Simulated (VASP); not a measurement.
Set up this calculation in VASP 6.6.1, as the native input.

```
Task                   : single point
Functional             : PBEsol
Potentials or basis    : VASP PAW PBE potentials, release 64 (Ni, H)
Cutoff                 : 520 eV
k mesh                 : 11 × 11 × 11
Occupations            : methfessel-paxton, width 0.1 eV
Spin                   : collinear spin, typed start
Starting moments       : [1.0, 0.0] μB
Dipole correction      : no
Further INCAR settings : ALGO = Normal; EDIFF = 1e-06; NBANDS = 16
```

The structure of NiH lies in POSCAR:

```
NiH
1.0
    0.0000000000      1.8628668142      1.8628668142
    1.8628668142      0.0000000000      1.8628668142
    1.8628668142      1.8628668142      0.0000000000
Ni H
1 1
Direct
    0.0000000000      0.0000000000      0.0000000000
    0.5000000000      0.5000000000      0.5000000000
```

The cell comes from a database or a generator and needn't be the stable form of this composition.

These files were run (other wordings do the same):

INCAR

```
PREC = Accurate
ENCUT = 520
EDIFF = 1E-6
ISMEAR = 1
SIGMA = 0.1
LREAL = F
LASPH = T
NELM = 150
ALGO = Normal
ISIF = 2
LWAVE = F
LCHARG = F
ISPIN = 2
MAGMOM = 1 0
LORBIT = 11
LMAXMIX = 4
GGA = PS
NBANDS = 16
```

KPOINTS

```
Automatic mesh
0
Gamma
  11 11 11
```

Potentials or basis: VASP PAW PBE potentials, release 64 (Ni, H).

Launch:

```sh
$ cat potpaw_PBE.64/Ni/POTCAR potpaw_PBE.64/H/POTCAR > POTCAR
$ mpirun -np 1 vasp_std > vasp.out
```

It gave:

```json
{"Pressure": "-9.0 GPa", "Band gap on the k mesh": "none (metal or under the smearing width)", "Net moment": "0.00 μB per cell", "Valence electrons inside the program's atomic spheres": "Ni 9.40; H 0.51"}
```

Caveat: the PAW data sets were made with another functional, which shifts forces and pressure a little.

Run time: 13 s on 1 thread of Intel(R) Xeon(R) 6975P-C (Granite Rapids) (shared host), peak memory 0.14 GiB.
